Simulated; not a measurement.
Input of a run:

File input.yaml:

```yaml
crystal:
  lattice:
    - [3.25, 0.0, 0.0]
    - [-1.625, 2.8145825623, 0.0]
    - [0.0, 0.0, 4.48]
  atoms:
    - { symbol: Mn, position: [0.0, 0.0, 0.0], spin: 4.0 }
    - { symbol: O, position: [0.6666666667, 0.3333333333, 0.774] }
    - { symbol: O, position: [0.3333333333, 0.6666666667, 0.226] }
    - { symbol: H, position: [0.6666666667, 0.3333333333, 0.554] }
    - { symbol: H, position: [0.3333333333, 0.6666666667, 0.446] }
kpoints:
  mp_grid: { grid: [9, 9, 6] }
  band_path:
    path:
      - [0.0, 0.0, 0.0]
      - [0.5, 0.0, 0.0]
      - [0.3333333333, 0.3333333333, 0.0]
      - [0.0, 0.0, 0.0]
      - [0.0, 0.0, 0.5]
      - [0.5, 0.0, 0.5]
      - [0.3333333333, 0.3333333333, 0.5]
      - [0.0, 0.0, 0.5]
    npoints: 8
scf:
  occupations: { method: fermi_dirac, width: 0.05 }
hamiltonian:
  xc: r2scan
  pseudopotentials: { kind: all_electron, lapw: { basis_error: 0.002 } }
magnetization:
  spin_polarized: true
output:
  forces: true
  stress: true
  eigenvalues: true
```

Potentials or basis: all-electron LAPW, scalar-relativistic.

Command:

```console
$ dft run input.yaml --threads 4 --pin off --max-ram 14336MiB --backend cpu --events-out ev --progress --plain --runs-dir out
```

Problem. Estimate the largest force.

Solution. 1.754 eV/Å.

Problem. Predict the net moment.

Solution. 5.00 μB per cell.

Problem. Predict the pressure.

Solution. 7.0 GPa.

Stress tensor (GPa, compression positive):
```
9.86 0.00 0.00
0.00 9.86 0.00
0.00 0.00 1.36
```

Caveat: a cell with one magnetic atom can't hold antiferromagnetic order, which such compounds often take; forces of over 1 eV/Å show positions far from the minimum, so gaps and moduli don't describe the material at rest.

Run time: the r2SCAN band structure behind this (5 atoms in its input) took 27 s on 4 threads of Intel Xeon 6975P-C (Granite Rapids), with a peak memory of 1.1 GiB. The host was shared with other jobs. The program was a development build.
